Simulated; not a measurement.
Runs of the program on TlNi2S2. It takes space group I4/mmm (No. 139, tetragonal). The conventional cell has a = 3.792 Å, b = 3.792 Å, c = 12.770 Å, α = 90.00°, β = 90.00°, γ = 90.00°. Around Tl (site symmetry 4/mmm) lie 8 S at 3.22 Å. Ni (site symmetry -4m2) is surrounded by 4 S at 2.36 Å and 4 Ni at 2.68 Å. S (site symmetry 4mm) has 4 Ni at 2.36 Å as nearest neighbours.

```csv
task,level,cell,cutoff (eV),smearing,points for each segment of the path,gap on the mesh (eV),pressure (GPa),moment (μB),largest force (eV/Å)
single point,PBE,as given,420,gaussian 0.012 eV,-,none,(b),1.56,(a)
band structure,r2SCAN,as given,500,fermi-dirac 0.05 eV,14,none,-3.6,2.91,1.45
relaxation of cell and atoms,BLYP,relaxed,420,fermi-dirac 0.05 eV,-,-,0.0,0.00,-
band structure,BLYP,as given,420,fermi-dirac 0.05 eV,14,none,2.0,1.53,1.33
```

Alike in all rows: potentials or basis built-in PAW; spin collinear, ferromagnetic start; k mesh 10 × 10 × 10.

Question: Estimate the missing entries.

Answer: (a) 1.59; (b) -3.9.

Caveats: forces of over 1 eV/Å show positions far from the minimum, so gaps and moduli don't describe the material at rest (some runs); the PAW data sets come from PBE, with cores solved anew for the run's functional, which leaves a small shift of forces and pressure (some runs); spin-orbit coupling is left out, which moves the levels of the heavy elements (some runs); the magnetic or orbital state may not be the lowest (some runs); the plane-wave basis is chosen anew once the cell has moved, so the energies of steps on either side of that aren't comparable (some runs); the starting moments weren't kept (some runs).

A k mesh can miss the band edges, and the runs leave out spin-orbit coupling on Tl.

A gap of «none» marks a metal or a gap under the smearing width.

Wall times with 5 atoms in the input: PBE single point, 52 s; BLYP band structure, 73 s; r2SCAN band structure, 2.6 min; BLYP cell relaxation, 3.5 min. They ran on 2 threads of Arm Neoverse V1. Launch command: `dft run input.yaml --threads 2 --pin off --max-ram 5632MiB --backend cpu --events-out ev --progress --plain --runs-dir out`. The times give a sense of scale, and aren't a controlled comparison. The hosts were shared, so the times are rough. The program was a development build.
